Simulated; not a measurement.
PbO (Litharge):

```
Pb O
1.0
     3.99000    0.00000    0.00000
     0.00000    3.99000    0.00000
     0.00000    0.00000    5.01000
Pb O
2 2
Direct
  0.50000 0.00000 0.76000
  0.00000 0.50000 0.24000
  0.50000 0.50000 0.00000
  0.00000 0.00000 0.00000
```

Base run:

```yaml
Program: an electronic-structure code
Functional: r2SCAN0 form with a typed share of exact exchange
Potentials_or_basis: built-in PAW
Cutoff: "500 eV (not typed: the program's choice for these potentials)"
k_mesh: 4 × 4 × 3
Occupations: fermi-dirac, width 0.05 eV
Spin: no spin polarisation
```

Its results: band gap on the k mesh 2.20 eV, indirect (least direct gap 3.53 eV); pressure -1.8 GPa; largest force 0.677 eV/Å.

**Question.** The run is repeated on the same cell with these changes: functional from r2SCAN0 form with a typed share of exact exchange to r2SCAN0; share of exact exchange from 0.15 to 0.25. What comes out?

**Answer.** Band gap on the k mesh 2.71 eV, indirect (least direct gap 4.22 eV); pressure -2.7 GPa; largest force 0.854 eV/Å.

Caveats: odd divisions of the mesh miss points on the zone boundary, where band edges often lie, so the gap on the mesh can be too wide; spin-orbit coupling is left out, which as a rule narrows the gap of such compounds by several tenths of an eV; the PAW data sets come from PBE, with cores solved anew for the run's functional, which leaves a small shift of forces and pressure; the thresholds are loose for stress.

A k mesh can miss the band edges.

Of two timed runs behind this (inputs of 4 atoms), the shorter took 48 s of wall time and the longer 53 s, on 2 threads of AMD EPYC 7R43 (Zen 3). For example: r2SCAN0 single point, 53 s. Launch command: `dft run input.yaml --threads 2 --pin off --max-ram 5632MiB --backend cpu --events-out ev --progress --plain --runs-dir out`. The hosts were shared, so the times are rough. The program was a development build.
